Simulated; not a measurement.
# Relaxing MgTe

Method: DFT PBE, scalar-relativistic, plane waves, PAW. Settings: 420 eV cutoff, 6×6×4 k-mesh, Gaussian smearing of 0.02 eV, no spin polarisation.

What was changed: uniaxial strain along a, with b, c and atoms relaxed: +3.0 %.

Command:

```bash
dft run input.yaml --threads 1 --pin off --max-ram 2560MiB --backend cpu --events-out ev --progress --plain --runs-dir out
```

Input:

```yaml
crystal:
  lattice:
    - [4.3614596589, 0.0, 0.0]
    - [-2.1807298294, 3.6396178162, 0.0]
    - [0.0, 0.0, 6.8268820585]
  atoms:
    - { symbol: Mg, position: [0.0, 0.0, 0.5] }
    - { symbol: Mg, position: [0.0, 0.0, 0.0] }
    - { symbol: Te, position: [0.3338442541, 0.6676306991, 0.25] }
    - { symbol: Te, position: [0.6661557459, 0.3323693009, 0.75] }
basis:
  ecutwfc: 420
kpoints:
  mp_grid: { grid: [6, 6, 4] }
hamiltonian:
  xc: pbe
scf:
  occupations: { method: gaussian, width: 0.02 }
output:
  forces: true
  stress: true
  eigenvalues: true
relax:
  adjacent_minimum: "off"
  f_tol: 0.008
  max_steps: 40
  cell: { stress_tol: 0.015, fix: [a, angles] }
```

F is the free energy. Steps run on the plane waves of an earlier cell, but the last one, and at times one on the way, on a freshly chosen basis, so a repeated geometry can differ a little in energy. The held parts of the cell keep their stress, so P needn't end at zero.

Steps:

```csv
step,F − F(1) (eV),largest force component (eV/Å),V (Å³/atom),P (GPa)
1,0.0000,0.001,27.093,-0.60
2,-0.0005,0.014,27.036,-0.51
3,-0.0006,0.001,27.046,-0.53
4,-0.0005,0.001,27.046,-0.53
```

Relaxed structure:

```
CELL_PARAMETERS angstrom
4.36146 0.00575 0.00000
-2.17593 3.62076 0.00000
0.00000 0.00000 6.84535
ATOMIC_POSITIONS crystal
Mg 0.00000 0.00000 0.50000
Mg 0.00000 0.00000 0.00000
Te 0.33392 0.66790 0.25000
Te 0.66608 0.33210 0.75000
```

Symmetry: Cmcm, No. 63, orthorhombic system. The conventional cell has a = 4.361 Å, b = 7.247 Å, c = 6.845 Å, α = 90.00°, β = 90.00°, γ = 90.00°. Mg (site symmetry 2/m) has 6 Te at 2.96 to 3.02 Å as nearest neighbours. Te (site symmetry m2m) has 6 Mg at 2.96 to 3.02 Å as nearest neighbours.

The run converged. It took 23 s on 1 thread of Intel(R) Xeon(R) 6975P-C (Granite Rapids), with other jobs on the host, peak memory 0.49 GiB.